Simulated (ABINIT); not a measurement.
Crystal: HfSeS.

```xyz
3
Lattice="3.7020 0.0000 0.0000 -1.8510 3.2061 0.0000 0.0000 0.0000 6.2832" Properties=species:S:1:pos:R:3 pbc="T T T"
Hf    0.0000    0.0000    6.2085
Se    0.0000    2.1374    1.5236
S     1.8510    1.0687    4.8342
```

The cell comes from a database or a generator and needn't be the stable form of this composition.

Base run:

* Program: ABINIT 10.8.3 (patched build)
* Functional: LDA
* Potentials or basis: JTH PAW PBE v2.0
* Cutoff: 653 eV
* k mesh: 8 × 8 × 5
* Occupations: fermi-dirac, width 0.05 eV
* Spin: no spin polarisation

Its results: band gap on the k mesh 0.68 eV, indirect (least direct gap 1.49 eV); pressure -3.9 GPa; largest force 0.242 eV/Å.

Problem. The run is repeated on the same cell with these changes: functional from LDA to PBEsol. What comes out?

Solution. Band gap on the k mesh 0.74 eV, indirect (least direct gap 1.57 eV); pressure -1.7 GPa; largest force 0.070 eV/Å.

PBEsol binds less tightly than LDA, so the same cell stands under more pressure.

Caveats: the PAW data sets were made with another functional, which shifts forces and pressure a little; spin-orbit coupling is left out, which moves the levels of the heavy elements; this functional lacks dispersion, which binds the layers, so the pressure and a relaxed spacing across them are unreliable (some runs).

Wall time of the runs with 3 atoms in the input: LDA band structure, 2 min; PBEsol band structure, 2.1 min. They ran on one thread of Arm Neoverse V2. Launch command: `abinit run.abi > log 2>&1`. Each time covers all that its run computed. The hosts were shared with other jobs.
